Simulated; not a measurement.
# LaSi₂Ru₂, one cell by several methods

```
CELL_PARAMETERS angstrom
-2.10980 2.10980 4.97530
2.10980 -2.10980 4.97530
2.10980 2.10980 -4.97530
ATOMIC_POSITIONS crystal
La 0.00000 0.00000 0.00000
Si 0.37500 0.37500 0.00000
Si 0.62500 0.62500 0.00000
Ru 0.75000 0.25000 0.50000
Ru 0.25000 0.75000 0.50000
```

Atoms are numbered in the order listed.

The geometry is COD entry 1538187, unchecked; take it as a test cell. Its inner coordinates are ideal values, not refined ones.

Spin polarisation is left out, and whether a magnetic state lies lower isn't shown here.

Spin–orbit coupling is left out, though it moves levels of the heavy atoms by tenths of an eV or more.

All numbers are computed: DFT, PBE, PAW with the program's default frozen-core files, scalar-relativistic; DFT, PBE, all-electron PAW with datasets made for the crystal, scalar-relativistic; DFT, PBE, all-electron LAPW, scalar-relativistic.

For PAW: a Γ-centred 10×10×10 k mesh, Fermi–Dirac smearing of 0.03 eV, cutoff 420 eV, no spin polarisation. The crystal-made all-electron datasets (AE datasets) take a cutoff of 260 eV at this cell. LAPW targets a basis error of 0.5 meV/atom. The runs share mesh, smearing and spin set-up. Plane-wave (PAW) pressures include the program's estimate of the Pulay term.

Stress and pressure are positive in compression.

Levels count from the Fermi level.

```csv
quantity,PAW,AE datasets,LAPW
pressure (GPa),-1.45,-1.45,-1.45
"force on Si2, z (eV/Å)",-1.548,-1.549,-1.549
highest filled level at P (eV),-0.359,-0.359,-0.359
lowest empty level at P (eV),1.864,1.864,1.864
highest filled level at Γ (eV),-0.333,-0.335,-0.335
lowest empty level at Γ (eV),0.119,0.119,0.119
highest filled level at N (eV),-0.450,-0.451,-0.451
lowest empty level at N (eV),0.613,0.614,0.614
```

Cost: 3 timed runs behind this (inputs of 5 atoms) took 85 s to 4.6 min of wall time each, on 2 threads of Intel Xeon Platinum 8259CL (Skylake/Cascade Lake). Launch command: `dft run input.yaml --threads 2 --pin off --max-ram 6144MiB --backend cpu --events-out ev --progress --plain --runs-dir out`. The hosts were shared with other jobs. The program was a development build.
